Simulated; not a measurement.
A sound run on BeCo (Pm-3m), field of 3000 T on the spins (DFT, PBE, all-electron LAPW, scalar-relativistic):

```yaml
crystal:
  lattice:
    - [2.606, 0.0, 0.0]
    - [0.0, 2.606, 0.0]
    - [0.0, 0.0, 2.606]
  atoms:
    - { symbol: Be, position: [0.0, 0.0, 0.0] }
    - { symbol: Co, position: [0.5, 0.5, 0.5], spin: 0.4 }
magnetization:
  spin_polarized: true
  magnetic_field: 3000
kpoints:
  mp_grid: { grid: [13, 13, 13] }
scf:
  occupations: { method: fermi_dirac, width: 0.05 }
  convergence: { dr2_threshold: 1.0e-10 }
  lower_state_search: "off"
hamiltonian:
  xc: pbe
  pseudopotentials: { kind: all_electron, lapw: { basis_error: 0.0005 } }
output:
  forces: true
  stress: true
  eigenvalues: false
```

It converged in 12 iterations. Site moments (μB): Be1 -0.03, Co2 0.76. Cell moment 0.71 μB. Pressure -1.50 GPa.

The input is then changed, output keys apart:

```diff
+  max_iter: many
```

Q: What does the program do with it?

A: The input was rejected before any iteration. The fault put in on purpose is a value of the wrong type; the log may name another complaint first.
```
Error: YAML parse error: error: line 18 column 13: invalid u64
  --> <input>:18:13
   |
16 |   convergence: { dr2_threshold: 1.0e-10 }
17 |   lower_state_search: "off"
18 |   max_iter: many
   |             ^ invalid u64
19 | hamiltonian:
20 |   xc: pbe
   |
```
